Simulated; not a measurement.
# MnSe: single point with PBEsol

MnSe:

```xyz
2
Lattice="0.0000 2.7343 2.7343 2.7343 0.0000 2.7343 2.7343 2.7343 0.0000" Properties=species:S:1:pos:R:3 pbc="T T T"
Se    2.7343    2.7343    2.7343
Mn    0.0000    0.0000    0.0000
```

The cell is a database's computed one.

```
Program             : unnamed code
Task                : single point
Functional          : PBEsol
Potentials or basis : built-in PAW
Cutoff              : 420 eV (not typed: the program's choice for these potentials)
k mesh              : 8 × 8 × 8
Occupations         : fermi-dirac, width 0.05 eV
Spin                : no spin polarisation
```

The pressure is -22.2 GPa. The band gap on the k mesh is none (metal or under the smearing width).

Levels at points of the mesh, in eV from the Fermi level:
| k point | band 13 | band 14 | band 15 | band 16 | band 17 | band 18 |
| --- | --- | --- | --- | --- | --- | --- |
| (0.00, 0.00, 0.00) | -1.17 | -0.71 | -0.71 | -0.71 | -0.68 | -0.68 |
| (0.00, 0.00, -0.50) | -3.15 | -0.13 | -0.13 | 0.07 | 2.03 | 2.03 |
| (0.00, -0.50, -0.50) | -2.75 | -1.37 | -0.41 | 0.04 | 0.04 | 0.20 |

It took 1.2 s on 2 threads of AMD EPYC 7R13 Processor (Zen 3), with other jobs on the host, peak memory 0.37 GiB.

Caveat: the run has no spin polarisation; semilocal functionals often make such compounds metallic where correlation or magnetic order opens a gap, which also shifts bond lengths; the PAW data sets come from PBE, with cores solved anew for the run's functional, which leaves a small shift of forces and pressure. With open d or f shells a metallic result of PBEsol can be an artefact of self-interaction; +U or a hybrid may open a gap.
